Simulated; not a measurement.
# GaN: levels of theory

Aim: for GaN, compare levels of theory; the runs are relaxing the atoms and single point.

Computed with an electronic-structure code (DFT PBE, scalar-relativistic, plane waves, PAW, and further levels as typed in the inputs, unless a step's input says otherwise).

**Measured values to compare with.**

Reference works give room-temperature lattice constants of a = 3.189 Å and c = 5.185 Å [3] and a density of 6.1 g/cm³ [7]. Electron microscopy and diffraction on an epitaxial film on AlN-buffered sapphire gave spacings of 2.59 Å for (0002) and 2.76 Å for (10-10) [14], which match these constants to the precision quoted. The compiled linear expansion coefficients, probably means over a range above room temperature, are 3.17 × 10⁻⁶ /K along c and 5.59 × 10⁻⁶ /K along a [10]; the latter is high against the usual value of roughly 4 × 10⁻⁶ /K. A compiled Poisson's ratio of 0.378 for <0001>, from X-ray measurements of the relative changes of a and c [11], is unusual: the commonly accepted elastic constants give about 0.2 for uniaxial stress along c, and a strain ratio of about 0.5 for biaxial stress in the basal plane. Compiled Raman frequencies at room temperature are 145 (E2 low), 533 (A1 TO), 560 (E1 TO), 567 (E2 high) and 735 cm⁻¹ (A1 LO) [4]; an LO phonon energy of 91.2 meV [10] corresponds to the last of these. The molar specific heat is listed as 38 J/(mol K) at room temperature [5]. Calorimetry on solution-grown single crystals, n-type through oxygen donors, gave a Debye temperature of 863 ± 3 K from a fit between 300 and 1400 K, taken as independent of temperature and with a linear term for thermal expansion [6]. The compiled static dielectric constant is 9.5 perpendicular and 10.4 parallel to c [1], and the high-frequency constant is 5.35 [9].

The compiled band gap is 3.4 eV at 300 K and 3.5 eV at 0 K, and rises with pressure by 4.2 × 10⁻⁶ eV/bar [2]. Even the 0 K gap is lowered by zero-point motion, so a static-lattice gap should be larger. The A, B and C exciton transitions are listed at 3.4751 ± 0.0005, 3.4815 ± 0.001 and 3.493 ± 0.005 eV [4]. The corresponding exciton energies of 20 and 18.5 meV (A and B, photoreflectance) and 22.4 meV (C, photoluminescence) [4] are evidently binding energies; that of A is below the roughly 25 meV now usually accepted. Cyclotron resonance at 6 K gave an electron polaron mass of 0.22 m0 [4], which exceeds the bare band mass. An acoustic deformation potential of 8.54 eV for conduction electrons was deduced, without screening, from low-temperature mobilities of a two-dimensional electron gas [15]. In photoemission from a thick film on c-plane sapphire, Ga 3d and N 1s lie 17.67 and 394.96 eV below the valence-band maximum [8]. An A-plane film on R-plane sapphire, with the band edge extrapolated linearly to 2.06 ± 0.03 eV and Ga 3d at 19.70 eV [13], gives a Ga 3d separation in close agreement. For an unintentionally doped n-type epilayer on sapphire, a photoluminescence activation energy of 0.51 eV was interpreted as the capture barrier for DX-centre formation, with oxygen proposed as the donor [12]. That assignment is doubtful, since oxygen in GaN is known as a shallow donor at ambient pressure.

Sources

[1] a printed reference work, on semiconductor material properties and physical constants tables
[2] a printed reference work, on semiconductor band gaps and basic material parameters
[3] a printed reference work, on crystal structure and properties of common semiconductors
[4] a printed reference work, on lattice and electronic properties of gallium compounds
[5] a printed reference work, on thermal properties of wide bandgap nitride semiconductors
[6] "Heat capacity of $\alpha$-GaN: Isotope Effects" (2005, arXiv:cond-mat/0503522)
[7] a printed reference work, on crystal structures of III-V compound semiconductors
[8] "Valence band offset of β-Ga2O3/wurtzite GaN heterostructure measured by X-ray photoelectron spectroscopy" (2012, doi:10.1186/1556-276X-7-562)
[9] a printed reference work, on basic parameters of gallium nitride semiconductor
[10] a printed reference work, on material properties of III-nitride semiconductors and SiC
[11] a printed reference work, on physical properties of gallium and aluminum nitride
[12] "Metastability from Photoluminescence of n-type GaN" (2004, arXiv:cond-mat/0411224)
[13] "Band offsets of non-polar A-plane GaN/AlN and AlN/GaN heterostructures measured by X-ray photoemission spectroscopy" (2014, doi:10.1186/1556-276X-9-470)
[14] "Study of Edge and Screw Dislocation Density in GaN/Al2O3 Heterostructure" (2019, doi:10.3390/ma12244205)
[15] a printed reference work, on electron transport and Hall analysis of GaN

Compared below:

“Studying electronic properties in GaN without electrical contacts using γ-γ vs e−-γ Perturbed Angular Correlations”, 2019, pmc:6823545 quotes, for a bulk crystal of GaN: band gap 3.503 ± 0.005 eV (direct).

The results are compared with them further down.

### Step 1. Starting point

It takes space group P6_3mc (No. 186, hexagonal). The conventional cell has a = 3.189 Å, b = 3.189 Å, c = 5.154 Å, α = 90.00°, β = 90.00°, γ = 120.00°. Ga (site symmetry 3m) has 4 N at 1.94 to 1.95 Å as nearest neighbours. N (site symmetry 3m) is surrounded by 4 Ga at 1.94 to 1.95 Å.

As a file:

```xyz
4
Lattice="3.1890 0.0000 0.0000 -1.5945 2.7618 0.0000 0.0000 0.0000 5.1539" Properties=species:S:1:pos:R:3 pbc="T T T"
Ga    0.0000    1.8412    0.0000
Ga    1.5945    0.9206    2.5769
N     0.0000    1.8412    1.9430
N     1.5945    0.9206    4.5200
```

### Step 2. Relaxing the atoms: GaN, no spin

File input.yaml:

```yaml
crystal:
  lattice:
    - [3.189, 0.0, 0.0]
    - [-1.5945, 2.76175501, 0.0]
    - [0.0, 0.0, 5.15389]
  atoms:
    - { symbol: Ga, position: [0.3333333333, 0.6666666667, 0.0] }
    - { symbol: Ga, position: [0.6666666667, 0.3333333333, 0.5] }
    - { symbol: "N", position: [0.3333333333, 0.6666666667, 0.377] }
    - { symbol: "N", position: [0.6666666667, 0.3333333333, 0.877] }
scf:
  occupations: { method: gaussian, width: 0.05 }
output:
  forces: true
  stress: true
hamiltonian:
  xc: pbe
kpoints:
  mp_grid: { grid: [8, 8, 5] }
relax:
  f_tol: 0.003
```

Run with:

```
> dft run input.yaml --threads 4 --pin off --max-ram 10240MiB --backend cpu --events-out ev --progress --plain --runs-dir out
```

What it wrote (excerpt; [...] marks lines left out):

```text
Warning: output.stress: scf.convergence.dr2_threshold = 9e-9 eV (the default of a walk held to its f_tol) is looser than the 4e-10 eV advised for a printed stress (1e-10 eV for each atom of the cell: 4). What an SCF threshold leaves in a stress goes as its square root, and in the free [...]
Warning: RAYON_NUM_THREADS=4 ignored (pool sized by the plan → 4); use --threads N
[...]
Pseudopotentials: kind: paw
Pseudopotential: Ga, paw, valence charge 13, recommended cutoff 420 eV (normal), Ga.paw
Pseudopotential: N, paw, valence charge 5, recommended cutoff 420 eV (normal), N.paw
Functional definition: PBE
[...]
Crystal: 4 atoms, lattice volume = 45.392 Å³
Basis set: ecut = 420 eV, 905 PW (Γ), exchange–correlation on 48×48×72 points (8 copies of the dense FFT grid, shifted against one another)
Bands: 22, of which v1, the nominal top of the filled ones, is band 18 counted from 1 (17 counted from 0)
Symmetry: 12 space group operations
Space group: P63mc (ITA 186), of the structure as read, at distance tolerance 3.6e-5 Å
k-points: 30 of 320 (time reversal used)
[...]
SCF iter   1: F=—  HF=-8335.801409 eV  |F-HF|=—  |Δ(HF+E_count)|=         —  Δρ=8.37e-4  dr2=1.70e-4  ethr=1.77e-3  ⟨swp⟩=4.9  Hψ=2619  notcnv=0
[...]
relax step   1: F+E_penalty+E_count = -8335.80215948 eV  Δ(F+E_penalty+E_count) = +0.000e0 eV  max|allowed force component| = 6.592e-2 eV/Å  Δτ_max = 0.0000 Å  (6 SCF iters, dr2 threshold 2.25e-7 eV, accepted)
[...]
relax step   3: F+E_penalty+E_count = -8335.80251168 eV  Δ(F+E_penalty+E_count) = -1.707e-4 eV  max|allowed force component| = 8.924e-4 eV/Å  Δτ_max = 0.0018 Å  (4 SCF iters, dr2 threshold 1.30e-7 eV, accepted)
[...]
relax step   4: F+E_penalty+E_count = -8335.80251169 eV  Δ(F+E_penalty+E_count) = -7.101e-9 eV  max|allowed force component| = 8.911e-4 eV/Å  Δτ_max = 0.0000 Å  (2 SCF iters, accepted)
SCF converged after 2 iterations
Free energy (F): -8335.802512 eV
[...]
E sigma→0 (E₀):  -8335.802512 eV
Fermi energy:    10.770424 eV
[...]
--- Forces (eV/Å), atoms counted from 1 ---
  atom   1  Ga    -0.00000000    -0.00000000    -0.00089546
  atom   2  Ga     0.00000000     0.00000000    -0.00089546
  atom   3  N     -0.00000000    -0.00000000     0.00088678
  atom   4  N      0.00000000     0.00000000     0.00088678
[...]
--- Stress (GPa, compression-positive) ---
        5.862004       0.000000       0.000000
        0.000000       5.862004       0.000000
        0.000000       0.000000       8.133205
  P = ⅓ Tr σ = 6.6191 GPa (66.191 kbar)
--- Relaxed structure (4 steps of the walk, 4 accepted, 0 SCFs on fresh bases) ---
  F+E_penalty+E_count = -8335.80251169 eV   max|allowed force component| = 8.911e-4 eV/Å
  atoms:
    - { symbol: Ga, position: [0.33333333333333326, 0.6666666666666665, -0.0005140192725138985] }
    - { symbol: Ga, position: [0.6666666666666665, 0.33333333333333326, 0.49948598072748607] }
    - { symbol: N, position: [0.33333333333333326, 0.6666666666666665, 0.37751401927251393] }
    - { symbol: N, position: [0.6666666666666665, 0.33333333333333326, 0.8775140192725139] }
```

Run time: 3.1 s. Hardware: 4 threads of Intel Xeon Platinum 8259CL at 2.50GHz (Skylake/Cascade Lake), shared host; peak memory 0.41 GiB.

Relaxation path:

| step | energy from step 1 (eV/cell) | largest force component (eV/Å) |
| --- | --- | --- |
| 1 | 0.0000 | 0.0659 |
| 2 | -0.0002 | 0.0457 |
| 3 | -0.0004 | 0.0009 |
| 4 | -0.0004 | 0.0009 |

Step 1 is the start.

### Step 3. Single point

It takes the final geometry of step 2.

File input.yaml:

```yaml
crystal:
  lattice:
    - [3.1889999985, 0.0, 0.0]
    - [-1.5944999992, 2.7617550113, 0.0]
    - [0.0, 0.0, 5.15389]
  atoms:
    - { symbol: Ga, position: [0.3333333333, 0.6666666667, -0.0005140193] }
    - { symbol: Ga, position: [0.6666666667, 0.3333333333, 0.4994859807] }
    - { symbol: "N", position: [0.3333333333, 0.6666666667, 0.3775140193] }
    - { symbol: "N", position: [0.6666666667, 0.3333333333, 0.8775140193] }
scf:
  occupations: { method: gaussian, width: 0.03 }
output:
  eigenstates: { kpoints: [[0, 0, 0]] }
hamiltonian:
  xc: pbe
kpoints:
  mp_grid: { grid: [8, 8, 5] }
```

Run with:

```
> dft run input.yaml --threads 4 --pin off --max-ram 10240MiB --backend cpu --events-out ev --progress --plain --runs-dir out
```

What it wrote (excerpt; [...] marks lines left out):

```text
Warning: RAYON_NUM_THREADS=4 ignored (pool sized by the plan → 4); use --threads N
[...]
[... 4 set-up lines as earlier in the session ...]
[...]
Crystal: 4 atoms, lattice volume = 45.392 Å³
Basis set: ecut = 420 eV, 905 PW (Γ)
Bands: 22, of which v1, the nominal top of the filled ones, is band 18 counted from 1 (17 counted from 0)
[... 2 set-up lines as earlier in the session ...]
k-points: 30 of 320 (time reversal used)
[...]
SCF iter   1: F=—  HF=-8335.801737 eV  |F-HF|=—  |Δ(HF+E_count)|=         —  Δρ=8.36e-4  dr2=1.67e-4  ethr=1.77e-3  ⟨swp⟩=5.1  Hψ=2666  notcnv=0
[...]
SCF iter   6: F=-8335.802502 eV  HF=-8335.802502 eV  |F-HF|=3.47e-9  |Δ(HF+E_count)|=   2.50e-7  Δρ=4.89e-6  dr2=1.01e-8  ethr=2.78e-10  ⟨swp⟩=3.1  Hψ=1866  notcnv=0
[...]
NSCF: frozen V_eff on 1 k-points
SCF converged after 6 iterations
Free energy (F): -8335.802502 eV
[...]
E sigma→0 (E₀):  -8335.802502 eV
Fermi energy:    10.770356 eV
[...]
--- Band table (eV; the first three rows and the last of 30) ---
  k-point 0: bands = ["-6.2373", "-5.3152", "-3.6931", "-3.6805", "-3.6805", "-3.6176", "-3.6176", "-3.4264", "-3.4264", "-3.3249", "-3.3249", "-2.0431", "2.7364", "8.7188", "8.7188", "9.7803", "9.7803", "9.7869", "11.7538", "14.0063", "19.0828", "19.6647"]
[...]
```

Run time: 1.1 s. Hardware: 4 threads of Intel Xeon Platinum 8259CL at 2.50GHz (Skylake/Cascade Lake), shared host; peak memory 0.39 GiB.

[end of part 1 of 2]
